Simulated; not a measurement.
A run of the program is set up as follows.

input.yaml

```yaml
crystal:
  lattice:
    - [1.887, 1.089459958, 5.9216666667]
    - [-1.887, 1.089459958, 5.9216666667]
    - [0.0, -2.1789199159, 5.9216666667]
  atoms:
    - { symbol: Zn, position: [-0.003623, 0.001553, 0.002472] }
    - { symbol: Cl, position: [0.750347, 0.75151, 0.753467] }
    - { symbol: Cl, position: [0.245708, 0.249731, 0.25342] }
hamiltonian:
  xc: rpbe
  pseudopotentials: { kind: paw }
  dispersion: d4
kpoints:
  mp_grid: { grid: [8, 8, 8] }
scf:
  occupations: { method: fermi_dirac, width: 0.1 }
  n_extra_bands: 7
output:
  forces: true
  stress: true
  eigenvalues: true
  dos: { projected: false, de: 0.05, nscf_kmesh: { grid: [12, 12, 12] } }
```

Potentials or basis: built-in PAW.

Command:

```sh
$ dft run input.yaml --threads 2 --pin off --max-ram 5632MiB --backend cpu --events-out ev --progress --plain --runs-dir out
```

**Question.** Estimate the pressure.

**Answer.** -7.1 GPa.

**Question.** What does it give for the band gap on the k mesh?

**Answer.** 3.25 eV, indirect (least direct gap 3.33 eV).

Stress tensor (GPa, compression positive):
```
-7.19  0.02  0.00
 0.02 -7.25  0.00
 0.00  0.00 -6.91
```

Caveat: the PAW data sets come from PBE, with cores solved anew for the run's functional, which leaves a small shift of forces and pressure. A k mesh can miss the band edges.

The run behind this (3 atoms in its input) took 40 s of wall time on 2 threads of Arm Neoverse V2, with a peak memory of 0.78 GiB. The host was shared with other jobs. The program was a development build.
